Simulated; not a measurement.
# NaNbSe$_{2}$: input and output of an SCF run

System: NaNbSe$_{2}$, a measured crystal structure (space group P6_3/mmc); the cell holds 8 atoms. Source: COD entry 1538426; it may be a high-temperature, high-pressure or metastable form.

These are results of a development build ahead of 0.2.0, DFT, PBE+U, PAW, plane waves, scalar-relativistic, not measurements.

Input:

```yaml
crystal:
  lattice:
    - [3.47599814, 0.0, 0.0]
    - [-1.73799907, 3.01030269, 0.0]
    - [0.0, 0.0, 15.366]
  atoms:
    - { symbol: Se, position: [0.33333333, 0.66666667, 0.141] }
    - { symbol: Se, position: [0.66666667, 0.33333333, 0.641] }
    - { symbol: Se, position: [0.33333333, 0.66666667, 0.359] }
    - { symbol: Se, position: [0.66666667, 0.33333333, 0.859] }
    - { symbol: Nb, position: [0.0, 0.0, 0.25], spin: 1.0 }
    - { symbol: Nb, position: [0.0, 0.0, 0.75], spin: -1.0 }
    - { symbol: Na, position: [0.0, 0.0, 0.0] }
    - { symbol: Na, position: [0.0, 0.0, 0.5] }
magnetization:
  spin_polarized: true
hamiltonian:
  xc: pbe
  pseudopotentials: { kind: paw }
  hubbard: { sites: [{ species: Nb, l: d, u_eff: 2.0 }] }
basis:
  ecutwfc: 420
kpoints:
  mp_grid: { grid: [6, 6, 2] }
scf:
  occupations: { method: gaussian, width: 0.05 }
  lower_state_search: "off"
output:
  forces: true
  stress: true
```

Output (shortened):

```
Se: projections on atomic orbitals take those of the free atom [Ar] 3d10 4s2 4p4, of charge +0.00 (hamiltonian.pseudopotentials.projection_atoms); the dataset's partial waves leave at most 2.3e-6 of an orbital's norm unspanned inside its sphere
Nb: projections on atomic orbitals take those of the free atom [Ar 3d10] 4s2 4p6 4d4 5s1, of charge +0.00 (hamiltonian.pseudopotentials.projection_atoms); the dataset's partial waves leave at most 4.9e-6 of an orbital's norm unspanned inside its sphere
Na: projections on atomic orbitals take those of the free atom [He] 2s2 2p6 3s1, of charge +0.00 (hamiltonian.pseudopotentials.projection_atoms); the dataset's partial waves leave at most 1.8e-8 of an orbital's norm unspanned inside its sphere
Pseudopotentials: kind: paw
Pseudopotential: Se, paw, valence charge 16, recommended cutoff 420 eV (normal), Se.paw
Pseudopotential: Nb, paw, valence charge 13, recommended cutoff 420 eV (normal), Nb.paw
Pseudopotential: Na, paw, valence charge 9, recommended cutoff 420 eV (normal), Na.paw
Functional definition: PBE
Crystal: 8 atoms, lattice volume = 160.787 Å³
Basis set: ecut = 420 eV, 3105 PW (Γ), exchange–correlation on 48×48×216 points (8 copies of the dense FFT grid, shifted against one another)
Bands: 66, of which v1, the nominal top of the filled ones, is band 54 counted from 1 (53 counted from 0)
Symmetry: 12 space group operations
Space group: P-6m2 (ITA 187), of the structure as read, at distance tolerance 5.4e-5 Å
Magnetic group: BNS 194.267 (UNI 1497), of the structure as read, at distance tolerance 5.4e-5 Å
k-points: 14 of 72 (time reversal used)
Non-local potential: Se, projectors of the file, l = 0: 2, l = 1: 2, l = 2: 3, l = 3: 1
Non-local potential: Nb, projectors of the file, l = 0: 3, l = 1: 2, l = 2: 2, l = 3: 1
Non-local potential: Na, projectors of the file, l = 0: 3, l = 1: 2, l = 2: 1
Initial density: superposition of atomic densities (chi_scale 0.1, normalization cell, long waves kept (reshape's long-wave potential 0.34 eV rms))
Starting moments: Σ|m| = 2 μB on 2 of 8 sites
Starting magnetic order: antiferromagnet; an inversion exchanges its spin sublattices: spin-degenerate at every k-point
Initial wavefunctions: pseudopotential atomic-orbital guess
Functional: x = pbe(κ = 0.804, μ = 0.2195149727645171), c = pbe(β = 0.06672455060314922)
SCF iter   1: F=—  HF=-33960.006593 eV  |F-HF|=—  |Δ(HF+E_count)|=         —  Δρ=3.73e-2 (↑3.73e-2 ↓3.73e-2)  dr2=1.73e1  dr2_m=4.94e-1  M=0.000 μB ∫|m|=0.938 μB  β_m=0.30  ethr=3.10e-3  ⟨swp⟩=6.0  Hψ=7004  notcnv=0
preconditioner: auto → Resta (q_TF=auto, 2.553 Å⁻¹)  ε∞=5.1  [insulator: Δε(μ)=0.149 eV  Ē_g=8.702 eV  σ=0.050 eV  W_gap=0.86  n_scr=54 (ndim 8)  ℏωp=17.6 eV  f_vac=0.000  D(μ)=1.39/eV (n_scr^D=6)  ε∞_Penn≈5.1]
spin=Collinear: Resta preconditioning applied to the charge; magnetization (m = ρ↑ − ρ↓) channel mixes plain (no charge-response kernel on spin).
SCF iter   2: F=—  HF=-33957.690055 eV  |F-HF|=—  |Δ(HF+E_count)|=    2.32e0  Δρ=2.37e-2 (↑2.37e-2 ↓2.37e-2)  dr2=3.49e0  dr2_m=2.74e-1  M=0.000 μB ∫|m|=0.813 μB  β_m=0.30  ethr=3.10e-3  ⟨swp⟩=2.6  Hψ=2997  notcnv=0  defer=132
SCF iter   3: F=—  HF=-33956.993579 eV  |F-HF|=—  |Δ(HF+E_count)|=   6.96e-1  Δρ=1.46e-2 (↑1.46e-2 ↓1.46e-2)  dr2=7.08e-1  dr2_m=1.69e-1  M=0.000 μB ∫|m|=0.655 μB  β_m=0.30  ethr=3.10e-3  ⟨swp⟩=2.6  Hψ=2656  notcnv=0  defer=132
SCF iter   4: F=—  HF=-33956.837163 eV  |F-HF|=—  |Δ(HF+E_count)|=   1.56e-1  Δρ=9.02e-3 (↑9.02e-3 ↓9.02e-3)  dr2=6.99e-2  dr2_m=1.00e-1  M=-0.000 μB ∫|m|=0.515 μB  β_m=0.30  ethr=6.55e-4  ⟨swp⟩=2.4  Hψ=3044  notcnv=0  defer=116
SCF iter   5: F=—  HF=-33956.872738 eV  |F-HF|=—  |Δ(HF+E_count)|=   3.56e-2  Δρ=6.60e-3 (↑6.60e-3 ↓6.60e-3)  dr2=3.07e-2  dr2_m=5.65e-2  M=-0.000 μB ∫|m|=0.430 μB  β_m=0.30  ethr=6.47e-5  ⟨swp⟩=2.2  Hψ=2430  notcnv=0  defer=116
SCF iter   6: F=—  HF=-33956.900333 eV  |F-HF|=—  |Δ(HF+E_count)|=   2.76e-2  Δρ=4.76e-3 (↑4.76e-3 ↓4.76e-3)  dr2=3.81e-3  dr2_m=3.25e-2  M=0.000 μB ∫|m|=0.355 μB  β_m=0.30  ethr=2.84e-5  ⟨swp⟩=2.0  Hψ=3406  notcnv=0  defer=116
SCF iter   7: F=—  HF=-33956.916502 eV  |F-HF|=—  |Δ(HF+E_count)|=   1.62e-2  Δρ=3.62e-3 (↑3.62e-3 ↓3.62e-3)  dr2=8.36e-4  dr2_m=1.90e-2  M=-0.000 μB ∫|m|=0.293 μB  β_m=0.30  ethr=3.53e-6  ⟨swp⟩=2.1  Hψ=3172  notcnv=0  defer=116
Mixer restart at iter 7: flushing history
spin-set hold released at iteration 7 (site moments contracting): the magnetisation degrees of freedom join the quasi-Newton model from the next iteration; the mixer history was flushed
SCF iter   8: F=—  HF=-33956.926217 eV  |F-HF|=—  |Δ(HF+E_count)|=   9.72e-3  Δρ=2.78e-3 (↑2.78e-3 ↓2.78e-3)  dr2=5.33e-4  dr2_m=1.13e-2  M=0.000 μB ∫|m|=0.243 μB  β_m=0.65  ethr=7.74e-7  ⟨swp⟩=2.0  Hψ=3436  notcnv=0  defer=116
SCF iter   9: F=—  HF=-33956.942078 eV  |F-HF|=—  |Δ(HF+E_count)|=   1.59e-2  Δρ=3.92e-4 (↑3.92e-4 ↓3.92e-4)  dr2=7.53e-5  dr2_m=2.07e-4  M=0.000 μB ∫|m|=0.055 μB  β_m=0.77  ethr=4.93e-7  ⟨swp⟩=2.9  Hψ=3616  notcnv=0  defer=106
SCF iter  10: F=—  HF=-33956.942568 eV  |F-HF|=—  |Δ(HF+E_count)|=   4.89e-4  Δρ=1.43e-4 (↑1.43e-4 ↓1.43e-4)  dr2=1.41e-5  dr2_m=2.81e-5  M=0.000 μB ∫|m|=0.021 μB  β_m=0.87  ethr=6.98e-8  ⟨swp⟩=2.1  Hψ=3348  notcnv=0  defer=112
SCF iter  11: F=—  HF=-33956.942649 eV  |F-HF|=—  |Δ(HF+E_count)|=   8.17e-5  Δρ=2.65e-5 (↑2.64e-5 ↓2.65e-5)  dr2=1.43e-6  dr2_m=6.86e-7  M=0.000 μB ∫|m|=0.003 μB  β_m=0.89  ethr=1.30e-8  ⟨swp⟩=2.4  Hψ=3264  notcnv=0  defer=120
SCF iter  12: F=—  HF=-33956.942652 eV  |F-HF|=—  |Δ(HF+E_count)|=   2.35e-6  Δρ=8.82e-6 (↑8.82e-6 ↓8.73e-6)  dr2=3.50e-7  dr2_m=3.79e-8  M=0.000 μB ∫|m|=0.001 μB  β_m=0.90  ethr=1.33e-9  ⟨swp⟩=2.0  Hψ=3248  notcnv=0  defer=120
iter 13 did not close the SCF: its close was put off for a magnetic moment that had not settled (scf_convergence_deferred on its scf_iter line)
SCF iter  13: F=-33956.942652 eV  HF=-33956.942652 eV  |F-HF|=3.99e-9  |Δ(HF+E_count)|=   8.62e-8  Δρ=2.51e-6 (↑2.46e-6 ↓2.51e-6)  dr2=2.32e-8  dr2_m=2.60e-9  M=0.000 μB ∫|m|=0.000 μB  β_m=0.93  ethr=9.26e-11  ⟨swp⟩=4.0  Hψ=6208  notcnv=0
iter 14 did not close the SCF: its close was put off for a magnetic moment that had not settled (scf_convergence_deferred on its scf_iter line)
SCF iter  14: F=-33956.942652 eV  HF=-33956.942652 eV  |F-HF|=1.67e-9  |Δ(HF+E_count)|=   1.49e-8  Δρ=7.19e-7 (↑6.90e-7 ↓7.19e-7)  dr2=2.32e-9  dr2_m=4.18e-10  M=0.000 μB ∫|m|=0.000 μB  β_m=0.97  ethr=2.15e-11  ⟨swp⟩=1.0  Hψ=5145  notcnv=0
SCF iter  15: F=-33956.942652 eV  HF=-33956.942652 eV  |F-HF|=2.23e-9  |Δ(HF+E_count)|=   3.71e-9  Δρ=4.28e-7 (↑4.28e-7 ↓3.95e-7)  dr2=2.74e-9  dr2_m=7.11e-11  M=0.000 μB ∫|m|=0.000 μB  ethr=2.15e-12  ⟨swp⟩=1.0  Hψ=5124  notcnv=0
WARN: the starting moments were not kept: the SCF closed with an absolute magnetisation of 3.3e-5 μB, where they sum to 2 μB in size (2 sites). That is at most 0.1 of that sum. Measured as dr2_m measures the in/out step, that magnetisation stands 1.1e-10 eV from none, at or under the dr2_threshold of 1.0e-7 eV: it is no larger than a step whose dr2_m would equal this threshold. The system may hold no moment; this SCF shows only that its start led to no more than that. [...]
SCF 1 converged in 15 iterations: F = -33956.942652 eV  dr2 = 2.74e-9
  greatest PAW one-centre occupation: 1.000 electrons in one spin orbital (limit 2), on the Se atom at site 3 (counted from 0), in its partial waves of l = 2
SCF converged after 15 iterations
Magnetization: 0.0000 μB (54.0000 up, 54.0000 down)
Absolute magnetization: 0.0000 μB (∫|ρ↑−ρ↓|, with the PAW one-centre terms)
Spin contamination: 0.0000 ħ² per cell (⟨S²⟩ above its minimum at these occupations)
Per-site moments (μB) at R_I (Å): [(6.8800e-7, 1.0782), (-6.8755e-7, 1.0782), (6.8800e-7, 1.0782), (-6.8755e-7, 1.0782), (-1.4540e-8, 1.0782), (1.5707e-8, 1.0782), (1.1163e-10, 1.2182), (1.1163e-10, 1.2182)]
Free energy (F): -33956.942652 eV
Harris-Foulkes:  -33956.942652 eV  (|F-HF|=2.23e-9)
Internal energy: -33956.942652 eV  (E = F + TS)
E sigma→0 (E₀):  -33956.942652 eV
Fermi energy:    11.395036 eV
--- Per-component energies (eV) ---
  E_band       = -2017.876139
  E_kinetic    = 1511.937555
  E_local      = -13935.136805  (includes V_loc(G=0)·N_el)
  E_nonlocal   = -1915.304602
  E_hartree    = 6330.574912
  E_xc         = -851.183491
  E_vxc        = -926.179595  (∫ρ·V_xc dr)
  E_hubbard    = 4.801881  (on-site DFT+U / exact-exchange correction)
  E_vhub       = 1.031343  (the Hubbard potential's part of the band-sum identity)
  E_paw        = -14316.774892  (= ΣΔE_a)
  E_vpaw       = 584.628998  (= ΣTr[D̂ρ^β])
  E_aug_tail   = -0.002410  (compensation charges beyond the density's cutoff)
  E_ewald      = -10785.854800
  E_smearing   = -0.000000  (= −TS)
  E_closure    = 0.000000  (closes the sum)
  Σ components = -33956.942652   (vs F -33956.942652, Δ=0.00e0)
--- Forces (eV/Å), atoms counted from 1 ---
  atom   1  Se     0.00000000    -0.00000000    -0.13304085
  atom   2  Se    -0.00000000     0.00000000    -0.13301213
  atom   3  Se    -0.00000000    -0.00000000     0.13304085
  atom   4  Se     0.00000000     0.00000000     0.13301213
  atom   5  Nb     0.00000000    -0.00000000     0.00000000
  atom   6  Nb     0.00000000     0.00000000     0.00000000
  atom   7  Na     0.00000000     0.00000000    -0.00000624
  atom   8  Na     0.00000000     0.00000000     0.00000624
  max |Σ_I F_I| component: 5.55e-17 eV/Å
--- Stress (GPa, compression-positive) ---
        4.681640       0.000000       0.000000
        0.000000       4.681640       0.000000
        0.000000       0.000000      -0.040596
  P = ⅓ Tr σ = 3.1076 GPa (31.076 kbar)
```

The log names the space group P-6m2, not the crystal's P6_3/mmc, as the starting moments make like atoms unequal.

The program warns that the starting moments weren't kept.

The run took 20 s on 2 threads of Arm Neoverse V2 (shared host), peak memory 0.62 GiB.
